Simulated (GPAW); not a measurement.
Runs of GPAW 26.7.0 on Ca. The structure is cubic, space group Im-3m (No. 229). The conventional cell has a = 4.480 Å, b = 4.480 Å, c = 4.480 Å, α = 90.00°, β = 90.00°, γ = 90.00°. Around Ca (site symmetry m-3m) lie 8 Ca at 3.88 Å. This isn't the form of Ca at room conditions, which is fcc.

| level | potentials or basis | cell | eigensolver | target pressure | gap on the mesh (eV) | pressure (GPa) | relaxed volume (Å³/atom) |
| --- | --- | --- | --- | --- | --- | --- | --- |
| LDA | the program's PAW data sets (release 1.2.1) made for this functional, pw | relaxed | - | - | none | 0.0 | 37.82 |
| BLYP | PAW data sets generated in the run's folder for this functional, pw | relaxed | davidson | - | none | 0.0 | 42.27 |
| revPBE | the program's PAW data sets (release 1.2.1) made for this functional, pw | relaxed | - | - | none | 0.0 | (b) |
| r2SCAN | GPAW PAW data sets (gpaw-data 1.2.1), pw | relaxed | - | - | none | 0.0 | (a) |
| RPBE | the program's PAW data sets (release 1.2.1) made for this functional, pw | relaxed | - | - | none | 0.0 | 44.66 |
| PBEsol | PAW data sets generated in the run's folder for this functional, pw | relaxed | - | - | none | 0.0 | 40.52 |
| PBEsol | PAW data sets generated in the run's folder for this functional, pw | relaxed to 2 GPa | - | 2 GPa | none | 2.0 | - |

Alike in all rows: task relaxation of cell and atoms; no spin polarisation; k mesh 8 × 8 × 8; cutoff (eV) 600; smearing fermi-dirac 0.05 eV.

Question: Fill in the values left out.

Answer: (a) 43.40; (b) 44.14.

Caveats: the real-space grid changes only in steps as the cell moves; the volume moved by over 15 % at a fixed basis, so the end points are rough (some runs); the PAW data sets were made with another functional, which shifts forces and pressure a little (some runs).

A gap of «none» marks a metal or a gap under the smearing width.

Runs at the PBE level aren't shown here.

Wall time of the runs: revPBE cell relaxation, 23 s; RPBE cell relaxation, 24 s; BLYP cell relaxation, 29 s; LDA cell relaxation, 31 s; PBEsol cell relaxation (2 runs), 29 to 39 s each; r2SCAN cell relaxation, 1.8 min. They ran on one thread of AMD EPYC 7R43 (Zen 3). Each time covers all that its run computed. The hosts were shared, so the times are rough.
